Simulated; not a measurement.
**TaFeP at several levels of theory**

One geometry, relaxed with PBE, and single points on it; plane waves with PAW potentials, scalar-relativistic unless the row names spin-orbit coupling. No spin polarisation. Meshes are on the primitive cell of 12 atoms. Gaps are the least over mesh and band path; pressure is positive in compression. Smearing is Gaussian, 0.10 eV.

```
Ta Fe P
1.0
     6.11506    0.00000    0.00000
     0.00000    3.58984    0.00000
     0.00000    0.00000    6.93826
Ta Fe P
4 4 4
Direct
  0.52196 0.25000 0.67630
  0.02196 0.25000 0.82370
  0.97804 0.75000 0.17630
  0.47804 0.75000 0.32370
  0.35824 0.75000 0.93682
  0.14176 0.25000 0.43682
  0.85824 0.75000 0.56318
  0.64176 0.25000 0.06318
  0.77714 0.25000 0.38071
  0.27714 0.25000 0.11929
  0.22286 0.75000 0.61929
  0.72286 0.75000 0.88071
```

```csv
level,cutoff (eV),k mesh,gap (eV),pressure (GPa),rough cost with bands (core-min)
PBE,420,6×10×6,0,0.0,6
LDA,420,6×10×6,0,-13.3,6
```

Spin-orbit coupling is left out except in a row that names it, which matters for the bands of heavy elements.

Hardware for the timed runs behind this: 2 threads of Arm Neoverse V2. The hosts were shared, and the program was a development build.
